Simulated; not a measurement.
A run on InGaAs2 that went wrong

Intended: InGaAs2, r2SCAN, plane waves and PAW. The input:

```yaml
crystal:
  lattice:
    - [2.1144150349, 1.2207580896, 6.9005105933]
    - [-2.1144150349, 1.2207580896, 6.9005105933]
    - [0.0, -2.4415161791, 6.9005105933]
  atoms:
    - { symbol: In, position: [0.624858, 0.624858, 0.624858] }
    - { symbol: Ga, position: [0.495604, 0.495604, 0.495604] }
    - { symbol: As, position: [0.00475, 0.00475, 0.00475] }
    - { symbol: As, position: [0.124789, 0.124789, 0.124789] }
basis:
  ecutwfc: 500
kpoints:
  mp_grid: { grid: [12, 12, 12] }
hamiltonian:
  xc: r2scan
scf:
  occupations: { method: gaussian, width: 0.1 }
  max_iter: 56
output:
  forces: true
  stress: true
  eigenvalues: true
```

Command:

```bash
dft run input.yaml --threads 1 --pin off --max-ram 2560MiB --backend cpu --events-out ev --progress --plain --runs-dir out
```

From the log (HF is the Harris–Foulkes energy, dr2 the density residual in eV):

```text
Crystal: 4 atoms, lattice volume = 106.869 Å³
Basis set: ecut = 500 eV, 2743 PW (Γ), FFT grids on a1−a3, a2−a3, a3, exchange–correlation on 128×128×216 points (64 copies of the dense FFT grid, shifted against one another)
Bands: 34, of which v1, the nominal top of the filled ones, is band 28 counted from 1 (27 counted from 0)
Symmetry: 6 space group operations
Space group: R3m (ITA 160), of the structure as read, at distance tolerance 4.7e-5 Å
k-points: 189 of 1728 (time reversal used)
PAW frozen core: In, regenerated for the run's functional (the file was generated under x = pbe(κ = 0.804, μ = 0.2195), c = pbe(β = 0.0667))
PAW frozen core: Ga, regenerated for the run's functional (the file was generated under x = pbe(κ = 0.804, μ = 0.2195), c = pbe(β = 0.0667))
PAW frozen core: As, regenerated for the run's functional (the file was generated under x = pbe(κ = 0.804, μ = 0.2195), c = pbe(β = 0.0667))
Initial density: superposition of atomic densities, corrected by the library's trained network
SCF iter   1: HF=-19132.127575 eV  Δρ=6.91e-3  dr2=3.84e-2  dr2_τ=1.11e-2
SCF iter   2: HF=-19132.137877 eV  Δρ=2.28e-3  dr2=4.00e-3  dr2_τ=1.09e-4
SCF iter   3: HF=-19132.137925 eV  Δρ=1.44e-3  dr2=1.21e-3  dr2_τ=1.60e-5
automatic band count: iteration 3 solves 33 bands in place of 34: the levels show a gap, and the empty bands left out lie too high to hold charge; the band table lists the bands solved (type scf.n_extra_bands for more)
SCF iter   4: HF=-19132.138106 eV  Δρ=3.49e-4  dr2=1.11e-4  dr2_τ=2.16e-6
SCF iter   5: HF=-19132.138149 eV  Δρ=8.00e-5  dr2=6.67e-6  dr2_τ=1.17e-7
SCF iter   6: HF=-19132.138156 eV  Δρ=3.32e-5  dr2=1.41e-6  dr2_τ=2.24e-8
SCF iter   7: F=-19132.138157 eV  HF=-19132.138157 eV  Δρ=8.02e-6  dr2=7.93e-8  dr2_τ=2.61e-9
SCF 1 converged in 7 iterations: F = -19132.138157 eV  dr2 = 7.93e-8
SCF converged after 7 iterations
Free energy (F): -19132.138157 eV
E sigma→0 (E₀):  -19132.138104 eV
Entropy (-TS):   -0.000106 eV (-0.027 meV/atom)
Fermi energy:    7.320825 eV
--- Forces (eV/Å), atoms counted from 1 ---
  atom   1  In     0.00000000    -0.00000000    -0.25111288
  atom   2  Ga     0.00000000     0.00000000     0.20417341
  atom   3  As     0.00000000     0.00000000     0.37849233
  atom   4  As     0.00000000    -0.00000000    -0.33155682
--- Stress (GPa, compression-positive) ---
       -1.504156       0.000000       0.000000
        0.000000      -1.504156       0.000000
        0.000000       0.000000      -0.980616
  P = ⅓ Tr σ = -1.3296 GPa (-13.296 kbar)
```

Question: What is the cause?
A. Plain mixing at a large step in a long cell
B. Two atoms' positions swapped
C. Too few SCF iterations allowed
D. An unconverged density accepted at the iteration limit
E. Spin-orbit coupling without non-collinear spin

Answer: B. Two unlike atoms sit on each other's sites. The cure is the atoms on their own sites.

Fix (which also takes the iteration limit of the reference run):

```diff
 crystal:
   atoms:
-    - { symbol: Ga, position: [0.495604, 0.495604, 0.495604] }
+    - { symbol: Ga, position: [0.124789, 0.124789, 0.124789] }
-    - { symbol: As, position: [0.124789, 0.124789, 0.124789] }
+    - { symbol: As, position: [0.495604, 0.495604, 0.495604] }
 scf:
-  max_iter: 56
```

Result of the mended run: a largest force of 0.070 eV/Å, no gap. The faulty run's energy lay 157 meV per atom higher.

The mended run took 5.8 min on 1 thread of Intel(R) Xeon(R) Processor @ 2.50GHz (Skylake/Cascade Lake), on a shared host, peak memory 1 GiB.